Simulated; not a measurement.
SrAlGeH: what symmetry allows forces and stress to be

```yaml
crystal:
  lattice:
    - [4.60100, 0.00000, 0.00000]
    - [-2.30050, 3.98458, 0.00000]
    - [0.00000, 0.00000, 4.91054]
  atoms:
    - { symbol: Sr, position: [0.33333, 0.66667, 0.01149] }
    - { symbol: Al, position: [0.00000, 0.00000, 0.45265] }
    - { symbol: Ge, position: [0.66667, 0.33333, 0.56638] }
    - { symbol: H, position: [0.00000, 0.00000, 0.09867] }
```

The calculation used DFT PBE, scalar-relativistic, plane waves, PAW.

Plane waves to 420 eV, a k mesh through Γ of 9×9×8 on the computed 4-atom cell and Gaussian smearing (0.05 eV); no spin polarisation.

This distorted cell has space group P3m1, with 6 operations.

Question: Without a calculation: in which directions can each atom feel a force?

Answer: A force must be left unchanged by every operation that keeps its atom in place, so it lies in the space that those operations leave fixed. Atoms that the group maps onto each other feel forces of one size.
| atom | site symmetry | operations at the site | equivalent to atom | allowed force (Cartesian) |
| --- | --- | --- | --- | --- |
| Sr1 | 3m. | 6 | 1 | along (0.00, 0.00, 1.00) |
| Al2 | 3m. | 6 | 2 | along (0.00, 0.00, 1.00) |
| Ge3 | 3m. | 6 | 3 | along (0.00, 0.00, 1.00) |
| H4 | 3m. | 6 | 4 | along (0.00, 0.00, 1.00) |

That leaves 4 independent force components of 12, tied by 1 condition that the forces sum to zero, so 3 remain. A relaxation in this cell that keeps the symmetry moves the atoms in these directions alone.

Question: And the stress tensor?

Answer: It must be invariant under the point group, which leaves 2 independent components: yz, xz, xy vanish; xx = yy.

Question: Do the computed values obey this?

Answer: Yes. Forces (eV/Å):
```
Sr1  0.000  0.000 -0.181
Al2  0.000  0.000  0.191
Ge3  0.000  0.000 -0.035
H4   0.000  0.000  0.025
```

Stress (GPa, compression positive, xx yy zz yz xz xy): -8.43 -8.43 -1.32 0.00 0.00 0.00. The program imposes the same operations on density, forces and stress, so this confirms the analysis and is no independent test of the calculation.

Timing: the PBE single point behind this (4 atoms in its input) took 16 s (wall time) on one thread (processor not recorded). The program was a development build.
